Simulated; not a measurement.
**LaF3 in the Na3As-type structure**

Computed with an electronic-structure code (plane waves, PAW, 420 eV cutoff): PBE, scalar-relativistic, no spin polarisation, 8×8×4 k-mesh, Gaussian smearing of 0.05 eV; PAW files: the program's generated set soft_2.

```cif
data_structure
_symmetry_space_group_name_H-M 'P6_3/mmc'
_symmetry_Int_Tables_number 194
_cell_length_a 4.1982
_cell_length_b 4.1982
_cell_length_c 7.3846
_cell_angle_alpha 90.000
_cell_angle_beta 90.000
_cell_angle_gamma 120.000
_cell_volume 112.71
loop_
_atom_site_label
_atom_site_type_symbol
_atom_site_symmetry_multiplicity
_atom_site_Wyckoff_symbol
_atom_site_fract_x
_atom_site_fract_y
_atom_site_fract_z
_atom_site_occupancy
La1 La 2 c 0.33333 0.66667 0.25000 1
F1 F 2 b 0.00000 0.00000 0.25000 1
F2 F 4 f 0.33333 0.66667 0.92154 1
```

The start was a prototype's sites filled with these elements; the Crystallography Open Database holds the compound in this structure.

Cell and atoms are those of this level's equilibrium.

The run used a cell of 8 atoms; the mesh refers to it.

```yaml
Volume: 14.09 Å³/atom
Band_gap: 5.81 eV
Smallest_direct_gap: 5.90 eV
Bader_charges: La 2.35; F -0.77, -0.79 e
f_electrons_orthogonalised_atomic_orbitals: La 0.24
Formation_energy_from_the_elements_0_K_uncorrected: -4.12 eV/atom
Bulk_modulus_Birch–Murnaghan: 107 GPa
Pressure_derivative_B0′: 5.0
Shear_modulus_Hill: 20 GPa
Young's_modulus: 57 GPa
Poisson's_ratio: 0.41
Elastically_stable: yes
```

Bader charges against formal ones: La +2.35 (+3), F −0.78 (−1). The cations give up 78 % of the formal charge; Bader charges stay under formal ones because the anions' density reaches into the cations' basins.

Formal charges La³⁺, F⁻ balance and leave closed shells on every ion, so a band insulator is expected, and the gap is 5.81 eV.

**What was measured.** A cell as deposited of hexagonal LaF3 (space group P6_3/mmc), temperature not stated, from the Crystallography Open Database (1952), has a, c = 4.148, 7.354 Å and 13.70 Å³/atom.

**Against experiment.** PBE gives 4.198, 7.385 Å and 14.09 Å³/atom, +2.9 % in volume (+0.9 % in length) from the database's cell. PBE usually overestimates volumes by a few per cent. The static lattice also lacks zero-point motion and thermal expansion, roughly 0.8 to 2.1 % in volume at 300 K (room temperature assumed) by Grüneisen's rule, γ·3k_BT/(B0·V0) with γ of 1 to 2.5, so its own overestimate is larger than the figure.

Kohn–Sham gaps of semilocal functionals lie under measured ones, often by a third or more. Scalar-relativistic only: spin–orbit splittings of the heavy atoms' levels are missing.

Wall time of the runs with 8 atoms in the input, where recorded: PBE fixed-volume relaxation (7 runs), 8.8 to 11 s each; PBE single point, 23 s; PBE elastic-constant run, 2.2 min. They ran on 4 threads of Arm Neoverse V1. Launch command: `dft run input.yaml --threads 4 --pin off --max-ram 8192MiB --backend cpu --events-out ev --progress --plain --runs-dir out`. This isn't a like-for-like benchmark. The hosts were shared, and the program was a development build.
